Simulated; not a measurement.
# K2S (Fm-3m): equation of state

Aim: energy against volume of K2S in PBEsol, for its equilibrium volume and stiffness.

Program: an electronic-structure code. These are calculated values, not measurements. Logs are shortened: lines on timing, memory, paths and dates and some standing lists are left out, and cuts for length are marked.

## 1. The crystal as given

Symmetry: Fm-3m, No. 225, cubic system. The conventional cell has a = 7.414 Å, b = 7.414 Å, c = 7.414 Å, α = 90.00°, β = 90.00°, γ = 90.00°. K (site symmetry -43m) is surrounded by 4 S at 3.21 Å. S (site symmetry m-3m) is surrounded by 8 K at 3.21 Å.

The cell is a database's computed one.

## 2. Equation of state, PBEsol

Potentials or basis: all-electron LAPW, scalar-relativistic.

No new run: the results of the series are fitted here.

Results:

- Equilibrium volume: 32.91 Å³/atom
- Bulk modulus: 20 GPa
- Pressure derivative of the bulk modulus: 4.4

Energy against volume, from the lowest point:
```tsv
volume (Å³/atom)	energy (meV/atom)
31.921	1.76
32.601	0.00
33.280	0.08
33.959	1.81
34.638	5.01
35.317	9.54
35.997	15.23
```

Timing: a run of the PBEsol equation of state behind this (3 atoms in its input) needed 16 s of wall time on 2 threads of Arm Neoverse V2. The host was shared with other jobs. The program was a development build.
